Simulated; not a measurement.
CoO: pressure against volume

CoO, R-3m, a = 3.021 Å, c = 7.285 Å. This is the compound's rock-salt structure, slightly distorted along a body diagonal. The program: r2SCAN, PAW, 500 eV, Γ-centred 12×12×12 mesh on 2 atoms, Gaussian smearing 0.02 eV; collinear spin, largest moment 2.6 μB. Shape and atoms are relaxed at each volume; pressure is positive in compression.

| V (Å³/atom) | P (GPa) |
| --- | --- |
| 9.020 | 14.15 |
| 9.308 | 6.50 |
| 9.596 | 0.01 |
| 9.884 | ? |
| 10.172 | -10.20 |

Problem. Take V0 = 9.596 Å³/atom, count pressures from its P0 = 0.01 GPa, fit the third-order Birch–Murnaghan form to the other rows, and predict the missing pressure.

Solution. With the Eulerian strain f = ½[(V0/V)^(2/3) − 1] and y = (P − P0)/[3f(1 + 2f)^(5/2)], the form is the line y = B0 + 1.5 B0 (B0′ − 4) f. Rows (f, y): 0.02107, 201.8; 0.01026, 200.4; -0.01906, 196.8. Means f = 0.004090, y = 199.67; Σ(Δf)² = 0.0008623, ΣΔfΔy = 0.1071; the slope is their ratio. y = 199.2 + 124.2 f GPa, so B0 = 199.2 GPa and B0′ = 4 + 2 × (124.2)/(3 × 199.2) = 4.42. At V = 9.884, f = -0.00976, y = 197.99 and P = -5.51 GPa. The run gave -5.51 GPa, the same to the digits shown.

The state reached may not be the lowest one. The cell holds one magnetic atom, so it can only be ferromagnetic; an antiferromagnetic order may lie lower.

Wall-clock times with 2 atoms in the input, where recorded: r2SCAN cell relaxation, 62 s; r2SCAN fixed-volume relaxation (4 runs), 66 to 70 s each. They ran on one thread of Intel Xeon Platinum 8259CL (Skylake/Cascade Lake). This isn't a like-for-like benchmark. The hosts were shared, so the times are rough. The program was a development build.
